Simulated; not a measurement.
**TaS$_{2}$: levels along high-symmetry lines**

```yaml
crystal:
  lattice:
    - [1.66881, 0.96349, 6.32841]
    - [-1.66881, 0.96349, 6.32841]
    - [0.00000, -1.92698, 6.32841]
  atoms:
    - { symbol: Ta, position: [0.16675, 0.16675, 0.16675] }
    - { symbol: S, position: [0.58181, 0.58181, 0.58181] }
    - { symbol: S, position: [0.41845, 0.41845, 0.41845] }
```

Atom numbers follow the list: Ta1, S2, S3.

Structure from Materials Project entry mp-10014 (possibly hypothetical), not relaxed further.

Spin polarisation is left out, and whether a magnetic state lies lower isn't shown here.

Spin–orbit coupling is left out, though it moves levels of the heavy atoms by tenths of an eV or more.

Computed with DFT, LDA, all-electron LAPW, scalar-relativistic.

Numerical set-up: a Γ-centred 13×13×13 k mesh, Fermi–Dirac smearing of 0.03 eV, basis error target 1 meV/atom, no spin polarisation.

Points in fractions of the reciprocal vectors of this cell: Γ (0, 0, 0), T (-0.5, -0.5, -0.5), H2 (-0.5, -0.182, -0.818), H0 (-0.182, 0.182, -0.5), L (0, 0, -0.5), S0 (0, 0.341, -0.341), S2 (-0.341, 0, -0.659), F (-0.5, 0, -0.5). The path joins them by straight lines in the order Γ–T–H2–H0–L–Γ–S0–S2–F; legs that retrace an earlier one aren't tabulated. Energies are in eV from the Fermi level.

(1) Metal or insulator at this level of theory?

(2) Tabulate bands 31 to 38, counted from the lowest band of the run, along the path.

## Answers

(1) No gap opens: metallic or semimetallic.

(2) 
| k (1/Å) | point | band 31 | band 32 | band 33 | band 34 | band 35 | band 36 | band 37 | band 38 |
| --- | --- | --- | --- | --- | --- | --- | --- | --- | --- |
| 0.00 | Γ | -2.43 | -2.43 | -1.30 | -1.30 | -0.40 | 0.71 | 3.23 | 3.23 |
| 0.07 |  | -2.43 | -2.43 | -1.30 | -1.30 | -0.55 | 0.82 | 3.23 | 3.23 |
| 0.14 |  | -2.44 | -2.44 | -1.30 | -1.30 | -0.87 | 1.02 | 3.24 | 3.24 |
| 0.21 |  | -2.44 | -2.44 | -1.29 | -1.29 | -1.25 | 1.22 | 3.25 | 3.25 |
| 0.28 |  | -2.44 | -2.44 | -1.63 | -1.28 | -1.28 | 1.38 | 3.26 | 3.26 |
| 0.35 |  | -2.45 | -2.45 | -1.97 | -1.27 | -1.27 | 1.50 | 3.27 | 3.27 |
| 0.43 |  | -2.45 | -2.45 | -2.20 | -1.27 | -1.27 | 1.56 | 3.28 | 3.28 |
| 0.50 | T | -2.45 | -2.45 | -2.29 | -1.27 | -1.27 | 1.58 | 3.28 | 3.28 |
| 0.67 |  | -2.72 | -2.46 | -2.37 | -1.42 | -1.22 | 1.35 | 3.21 | 3.28 |
| 0.84 |  | -3.33 | -2.83 | -2.17 | -1.89 | -1.15 | 0.79 | 3.09 | 3.15 |
| 1.01 |  | -3.98 | -3.21 | -2.55 | -1.99 | -1.11 | 0.19 | 2.95 | 3.24 |
| 1.18 |  | -3.85 | -3.67 | -3.03 | -2.08 | -1.14 | -0.14 | 3.08 | 3.51 |
| 1.35 |  | -4.25 | -3.58 | -3.10 | -2.54 | -1.26 | -0.07 | 3.48 | 3.71 |
| 1.52 |  | -4.70 | -3.54 | -3.14 | -2.94 | -1.46 | 0.29 | 2.90 | 4.10 |
| 1.69 | H2 | -4.68 | -3.81 | -3.41 | -2.71 | -1.63 | 0.67 | 2.33 | 4.15 |
| 1.74 |  | -4.67 | -3.83 | -3.41 | -2.69 | -1.64 | 0.68 | 2.31 | 4.15 |
| 1.79 |  | -4.67 | -3.85 | -3.41 | -2.68 | -1.65 | 0.69 | 2.30 | 4.15 |
| 1.84 |  | -4.66 | -3.86 | -3.41 | -2.67 | -1.65 | 0.69 | 2.30 | 4.15 |
| 1.89 |  | -4.66 | -3.86 | -3.41 | -2.67 | -1.65 | 0.69 | 2.30 | 4.15 |
| 1.94 |  | -4.67 | -3.85 | -3.41 | -2.68 | -1.65 | 0.69 | 2.30 | 4.15 |
| 1.99 |  | -4.67 | -3.83 | -3.41 | -2.69 | -1.64 | 0.68 | 2.31 | 4.15 |
| 2.04 | H0 | -4.68 | -3.81 | -3.41 | -2.71 | -1.63 | 0.67 | 2.33 | 4.15 |
| 2.14 |  | -4.70 | -3.88 | -3.37 | -2.63 | -1.65 | 0.67 | 2.32 | 4.13 |
| 2.24 |  | -4.86 | -3.82 | -3.14 | -2.64 | -1.58 | 0.51 | 2.54 | 4.13 |
| 2.33 |  | -4.74 | -3.81 | -2.75 | -2.67 | -1.46 | 0.31 | 2.86 | 4.15 |
| 2.43 |  | -4.58 | -3.83 | -2.79 | -2.21 | -1.35 | 0.13 | 3.15 | 4.07 |
| 2.53 |  | -4.44 | -3.85 | -2.86 | -1.72 | -1.27 | -0.03 | 3.39 | 3.97 |
| 2.63 |  | -4.34 | -3.85 | -2.90 | -1.32 | -1.23 | -0.18 | 3.54 | 3.91 |
| 2.72 | L | -4.30 | -3.85 | -2.92 | -1.22 | -1.14 | -0.26 | 3.59 | 3.89 |
| 2.88 |  | -4.22 | -3.85 | -2.86 | -1.19 | -1.19 | -0.34 | 3.51 | 3.68 |
| 3.04 |  | -4.15 | -3.73 | -2.69 | -1.35 | -1.07 | -0.39 | 3.31 | 3.34 |
| 3.20 |  | -4.21 | -3.28 | -2.42 | -1.61 | -0.86 | -0.17 | 2.96 | 3.22 |
| 3.35 |  | -3.81 | -2.70 | -2.08 | -1.90 | -0.61 | 0.24 | 2.78 | 3.22 |
| 3.51 |  | -3.19 | -2.18 | -2.09 | -1.72 | -0.40 | 0.58 | 2.89 | 3.30 |
| 3.67 |  | -2.65 | -2.37 | -1.56 | -1.42 | -0.35 | 0.70 | 3.20 | 3.26 |
| 3.82 | Γ | -2.43 | -2.43 | -1.30 | -1.30 | -0.40 | 0.71 | 3.23 | 3.23 |
| 4.01 |  | -2.73 | -2.34 | -1.63 | -1.48 | -0.33 | 0.68 | 3.16 | 3.23 |
| 4.19 |  | -3.40 | -2.23 | -2.11 | -1.96 | -0.37 | 0.49 | 2.77 | 3.24 |
| 4.37 |  | -4.05 | -2.97 | -2.44 | -1.93 | -0.56 | 0.12 | 2.56 | 3.30 |
| 4.56 |  | -4.15 | -3.77 | -2.68 | -2.12 | -0.86 | -0.07 | 2.60 | 3.61 |
| 4.74 |  | -4.43 | -3.81 | -2.72 | -2.67 | -1.22 | 0.08 | 2.89 | 3.78 |
| 4.92 |  | -4.82 | -3.69 | -3.29 | -2.63 | -1.54 | 0.46 | 2.60 | 4.17 |
| 5.11 | S0 | -4.66 | -3.86 | -3.41 | -2.67 | -1.66 | 0.69 | 2.30 | 4.15 |
| 5.16 |  | -4.66 | -3.86 | -3.41 | -2.66 | -1.65 | 0.70 | 2.29 | 4.15 |
| 5.20 |  | -4.66 | -3.87 | -3.41 | -2.66 | -1.65 | 0.70 | 2.29 | 4.14 |
| 5.25 |  | -4.66 | -3.87 | -3.41 | -2.67 | -1.65 | 0.70 | 2.29 | 4.14 |
| 5.30 |  | -4.66 | -3.87 | -3.41 | -2.67 | -1.65 | 0.70 | 2.29 | 4.14 |
| 5.35 |  | -4.66 | -3.87 | -3.41 | -2.66 | -1.65 | 0.70 | 2.29 | 4.14 |
| 5.40 |  | -4.66 | -3.86 | -3.41 | -2.66 | -1.65 | 0.70 | 2.29 | 4.15 |
| 5.44 | S2 | -4.66 | -3.86 | -3.41 | -2.67 | -1.66 | 0.69 | 2.30 | 4.15 |
| 5.53 |  | -4.79 | -3.66 | -3.38 | -2.73 | -1.64 | 0.60 | 2.45 | 4.19 |
| 5.61 |  | -4.81 | -3.53 | -3.14 | -2.81 | -1.62 | 0.45 | 2.71 | 4.27 |
| 5.70 |  | -4.70 | -3.53 | -2.87 | -2.70 | -1.61 | 0.30 | 3.00 | 4.27 |
| 5.79 |  | -4.59 | -3.54 | -2.89 | -2.23 | -1.62 | 0.15 | 3.26 | 4.12 |
| 5.87 |  | -4.51 | -3.56 | -2.88 | -1.79 | -1.64 | 0.01 | 3.44 | 3.99 |
| 5.96 |  | -4.45 | -3.58 | -2.86 | -1.68 | -1.43 | -0.12 | 3.53 | 3.94 |
| 6.04 | F | -4.43 | -3.58 | -2.85 | -1.70 | -1.28 | -0.19 | 3.55 | 3.93 |

Run time: the run behind this (3 atoms in its input) took 4.6 min on one thread of Arm Neoverse V2, with a peak memory of 1 GiB. Command: `dft run input.yaml --threads 1 --pin off --max-ram 6144MiB --backend cpu --events-out ev --progress --plain --runs-dir out`. The host was shared, and the program was a development build.
